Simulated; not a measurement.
NbIr: how the free axis answers a strain

NbIr, P4/mmm, a = 2.874 Å, c = 3.890 Å. The structure is a COD entry; whether it is the stable form wasn't checked. The program: PBE, PAW, 420 eV, Γ-centred 14×14×12 mesh on 2 atoms, Gaussian smearing 0.10 eV; no spin polarisation. Series: uniaxial strain along c, with a, b and atoms relaxed; x is the strain in per cent. y is the change of a in per cent of 2.874 Å.

| x (%) | y (%) |
| --- | --- |
| -6.0 | ? |
| -4.0 | 1.46 |
| -2.0 | 0.67 |
| 0.0 | 0.00 |
| 2.0 | -0.67 |
| 4.0 | -1.40 |
| 6.0 | -2.06 |

Q: Fit y = c1 x + c2 x² to the other rows, say what c1 measures, and predict the missing y.

A: Least squares on the rows shown. y = −0.3532 x + 0.001679 x². So −c1 = 0.353 is Poisson's ratio for this pair of axes. At x = -6.0 the fit asked for gives 2.18 %. The run gave 2.33 %, so the fit is 0.15 % too low, 3.4 % of the span of the series, against an rms of 0.03 % on the fitted rows. The row lies outside the fitted range. With a term in x³ added, a fit to the same known rows predicts 2.25 %, which recovers part of the miss; the known rows don't hold the rest.

Spin–orbit coupling is left out, which can shift energies with elements as heavy as these.

Wall-clock times with 2 atoms in the input, where recorded: PBE single point, 9.4 s; PBE cell relaxation (6 runs), 36 to 46 s each. They ran on one thread (processor not recorded). Each time covers all that its run computed. The program was a development build.
